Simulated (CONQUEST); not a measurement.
The system is InP.

```
In P
1.0
     4.14435    0.00000    0.00000
     0.00000    4.14435    0.00000
     0.00000    0.00000    5.86100
In P
2 2
Direct
  0.00000 0.00000 0.00000
  0.50000 0.50000 0.50000
  0.00000 0.50000 0.25000
  0.50000 0.00000 0.75000
```

- Program: CONQUEST 1.3
- Task: single point
- Functional: PBE
- Potentials or basis: PseudoDojo NC PBE, SZP, grid cutoff 120 Ha
- k mesh: 7 × 7 × 5
- Occupations: fermi-dirac, width 0.05 eV
- Spin: no spin polarisation

On this cell: pressure 6.3 GPa; largest force zero by symmetry; band gap on the k mesh 1.08 eV.

The same run follows on a disturbed copy (atoms moved at random, drawn with an rms of 0.05 Å):

```
In P
1.0
     4.14435    0.00000    0.00000
     0.00000    4.14435    0.00000
     0.00000    0.00000    5.86100
In P
2 2
Direct
  0.48776 0.50798 0.49967
  0.98776 0.00798 0.99967
  0.01585 0.50480 0.25067
  0.51585 0.00480 0.75067
```

Problem. What does the disturbed cell give?

Solution. The energy moves by +35.5 meV/atom; pressure 6.8 GPa; largest force 1.242 eV/Å; band gap on the k mesh 0.86 eV.

Forces on the atoms (eV/Å):
```
In   1.205 -0.127  0.276
In   1.205 -0.127  0.276
P   -1.204  0.124 -0.277
P   -1.204  0.124 -0.277
```

Caveats: the atomic basis is small; the box holds several primitive cells, so bands are folded and the points are those of the box's own zone; spin-orbit coupling is left out, which moves the levels of the heavy elements; the basis of atomic orbitals isn't converged, which shifts pressures, moduli and gaps; an odd mesh through Γ misses points on the zone boundary, where band edges often lie (some runs).

Of two timed runs behind this (PBE single point), the shorter took 31 s of wall time and the longer 48 s, on one thread of Intel Xeon Platinum 8259CL (Skylake/Cascade Lake) or Intel Xeon Platinum 8559C (Emerald Rapids). Launch command: `Conquest`. The hosts were shared with other jobs, which can slow a run.
